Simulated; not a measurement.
## TaNi3 under changes of volume

One of the cells (12.259 Å³/atom); the others are scaled copies at fixed shape and fractional positions:

```xyz
4
Lattice="-1.8135 1.8135 3.7275 1.8135 -1.8135 3.7275 1.8135 1.8135 -3.7275" Properties=species:S:1:pos:R:3 pbc="T T T"
Ta    0.0000    0.0000    0.0000
Ni    0.0000    0.0000    3.7275
Ni    1.8135    0.0000    1.8638
Ni    0.0000    1.8135    1.8638
```

| Property | Result |
| --- | --- |
| Program | unnamed code |
| Functional | r2SCAN |
| Potentials or basis | built-in PAW |
| Cutoff | 500 eV (not typed: the program's choice for these potentials) |
| k mesh | 10 × 10 × 10 |
| Occupations | fermi-dirac, width 0.05 eV |
| Spin | collinear spin, ferromagnetic start |
| Starting moments | [0.0, 1.0, 1.0, 1.0] μB |

```csv
volume (Å³/atom),energy over the lowest point (meV/atom),pressure (GPa)
11.523,15.80,10.9
11.769,3.66,5.1
12.014,0.00,-0.2
12.259,3.92,-4.8
12.504,14.61,-9.0
12.749,31.34,-12.7
12.994,?,?
```

Problem. What does the run at 12.994 Å³/atom give?

Solution. Energy over the lowest point 53.48 meV/atom; pressure -16.1 GPa.

Worked out: A Birch-Murnaghan fit of order 3 (a polynomial in V^(-2/3)) to the other rows has its minimum at 12.00 Å³/atom with B0 = V·E''(V) = 243 GPa and B' = 4.4 at fixed shape and positions, which overstates the stiffness. It gives 53.51 meV/atom at 12.994 Å³/atom, against the run's 53.48, and -dE/dV = -16.1 GPa, against -16.1.

Energies are extrapolated to zero smearing.

Caveats: the magnetic or orbital state may not be the lowest; the PAW data sets come from PBE, with cores solved anew for the run's functional, which leaves a small shift of forces and pressure; the starting moments weren't kept.

Timing: 7 timed runs behind this (r2SCAN single point; inputs of 4 atoms) took 52 to 72 s of wall time each (median 59 s), on 2 threads of Arm Neoverse V2. Launch command: `dft run input.yaml --threads 2 --pin off --max-ram 5632MiB --backend cpu --events-out ev --progress --plain --runs-dir out`. The hosts were shared with other jobs. The program was a development build.
